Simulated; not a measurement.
How much do the gradients of AlN with Cu replacing Al depend on the method?

Cell: a supercell of AlN (wurtzite type, P6_3mc) built from a COD entry, with the ions relaxed around the defect (PBE).

```
Cu Al N
1.0
     6.22600    0.00000    0.00000
    -3.11300    5.39187    0.00000
     0.00000    0.00000    9.96200
Cu Al N
1 15 16
Cartesian
  0.0018 1.8000 0.0665
  0.0022 1.7991 4.9333
  -1.5468 4.4998 -0.0124
  -1.5549 4.4949 4.9803
  3.1151 1.7913 -0.0123
  3.1153 1.8005 4.9803
  1.5512 4.4997 -0.0123
  1.5596 4.4949 4.9803
  1.5569 0.9017 2.4918
  1.5542 0.9035 7.4689
  0.0022 3.5941 2.4919
  0.0022 3.5915 7.4685
  4.6732 0.9016 2.4919
  4.6760 0.9035 7.4690
  3.1152 3.5968 2.4715
  3.1152 3.5970 7.4760
  0.0021 1.7988 2.0980
  0.0021 1.7992 6.8388
  -1.5524 4.4962 1.9014
  -1.5635 4.4903 6.8632
  3.1151 1.7975 1.9015
  3.1151 1.8102 6.8633
  1.5567 4.4961 1.9014
  1.5678 4.4902 6.8632
  1.5766 0.8906 4.4022
  1.6245 0.8632 9.3265
  0.0023 3.6169 4.4023
  0.0022 3.6727 9.3258
  4.6540 0.8906 4.4023
  4.6056 0.8630 9.3265
  3.1153 3.5969 4.3745
  3.1152 3.5971 9.3738
```

Atom numbers follow the list; atoms alike are taken as one site, whose name carries the number of the first.

First run. Level of theory: DFT, PBE, plane waves and PAW, scalar-relativistic, collinear spin, 420 eV cutoff, Γ-centred 4×4×2 k-points, Fermi–Dirac smearing 0.01 eV, cell charge -1. Start moments as typed (μB): 1 on each Cu, none on the rest.

```json
{"site": "Cu", "atom": "1", "V_zz (10²¹ V/m²)": "-7.82", "η": "0.01", "m (μB)": "0.43"}
{"site": "Al3", "atom": "3", "V_zz (10²¹ V/m²)": "1.10", "η": "0.35", "m (μB)": "0.00"}
{"site": "Al7", "atom": "7", "V_zz (10²¹ V/m²)": "1.11", "η": "0.35", "m (μB)": "0.00"}
{"site": "Al5", "atom": "5", "V_zz (10²¹ V/m²)": "1.11", "η": "0.35", "m (μB)": "0.00"}
{"site": "Al9", "atom": "9", "V_zz (10²¹ V/m²)": "-1.44", "η": "0.71", "m (μB)": "0.00"}
{"site": "Al13", "atom": "13", "V_zz (10²¹ V/m²)": "-1.44", "η": "0.72", "m (μB)": "0.00"}
{"site": "N17", "atom": "17", "V_zz (10²¹ V/m²)": "0.14", "η": "0.02", "m (μB)": "0.02"}
{"site": "N19", "atom": "19", "V_zz (10²¹ V/m²)": "0.13", "η": "0.22", "m (μB)": "0.00"}
{"site": "N23", "atom": "23", "V_zz (10²¹ V/m²)": "0.13", "η": "0.20", "m (μB)": "0.00"}
{"site": "N21", "atom": "21", "V_zz (10²¹ V/m²)": "0.13", "η": "0.20", "m (μB)": "0.00"}
{"site": "N26", "atom": "26", "V_zz (10²¹ V/m²)": "2.05", "η": "0.06", "m (μB)": "0.12"}
{"site": "N30", "atom": "30", "V_zz (10²¹ V/m²)": "2.05", "η": "0.06", "m (μB)": "0.12"}
{"site": "N28", "atom": "28", "V_zz (10²¹ V/m²)": "2.05", "η": "0.06", "m (μB)": "0.12"}
{"site": "N32", "atom": "32", "V_zz (10²¹ V/m²)": "0.22", "η": "0.00", "m (μB)": "0.00"}
```

Second run. The same atoms and settings, except that a Hubbard term is added (U = 5.0 eV on Cu d).

Question: Given the first result, estimate the second.

Answer: 

| site | atom | V_zz | η | change of V_zz | m (μB) |
| --- | --- | --- | --- | --- | --- |
| Cu | 1 | -7.57 | 0.25 | +0.25 | 0.33 |
| Al3 | 3 | 1.05 | 0.37 | -0.05 | 0.00 |
| Al7 | 7 | 1.07 | 0.40 | -0.04 | 0.00 |
| Al5 | 5 | 1.07 | 0.40 | -0.04 | 0.00 |
| Al9 | 9 | -1.47 | 0.71 | -0.03 | 0.00 |
| Al13 | 13 | -1.49 | 0.70 | -0.05 | 0.00 |
| N17 | 17 | 0.075 | 0.55 | – | 0.02 |
| N19 | 19 | 0.13 | 0.35 | 0.00 | 0.00 |
| N23 | 23 | 0.14 | 0.31 | +0.01 | 0.00 |
| N21 | 21 | 0.14 | 0.30 | +0.01 | 0.00 |
| N26 | 26 | 2.66 | 0.07 | +0.61 | 0.15 |
| N30 | 30 | 2.24 | 0.15 | +0.19 | 0.14 |
| N28 | 28 | 2.65 | 0.07 | +0.60 | 0.15 |
| N32 | 32 | 0.19 | 0.14 | -0.03 | 0.00 |

The largest change of V_zz along a kept axis is on N26, from 2.05 to 2.66. The whole tensor moves most on Cu, by 2.67 along its most changed direction. In per cent, |V_zz| changes by -3 on Cu, +9 to +30 on N (all sites that start above 2). Where |V_zz| stays above 0.1 and the axes keep their order, η moves most on Cu, from 0.01 to 0.25. On N21, N23, N19 V_xx and V_yy change places (or their axes turn by over 50°), so the two values of η hide a larger change. On N17 the largest principal value lies along another axis in the second run, so the two V_zz can't be compared directly. The table leaves out 14 of the 28 sites, with |V_zz| up to 0.86; their tensors move by 0.04 at most along any direction. The statements above cover all sites.

The defect repeats with the cell of 32 atoms, so it feels its images: sites between two images don't show the values beside a lone defect, and zeros or small values of η there can come from the images' arrangement. Al and N carry a gradient in the pure host already, so the values there aren't the defect's effect alone. A uniform background compensates the cell's charge. The defect cell has no gap above 0.1 eV on its mesh, so the values can hang on the smearing and the k-mesh.
For the first run: The centre was started off its lattice site, so that it could distort.
For the second run: The run lost most of its start moments on Cu; a state with other moments may lie lower.

Run times: of two timed runs behind this (inputs of 32 atoms), the shorter needed 5 min of wall time and the longer 7.3 min, on 4 threads of Arm Neoverse V1. Launch command: `dft run input.yaml --threads 4 --pin off --max-ram 8192MiB --backend cpu --events-out ev --progress --plain --runs-dir out`. The machines were shared with other jobs. The program was a development build.
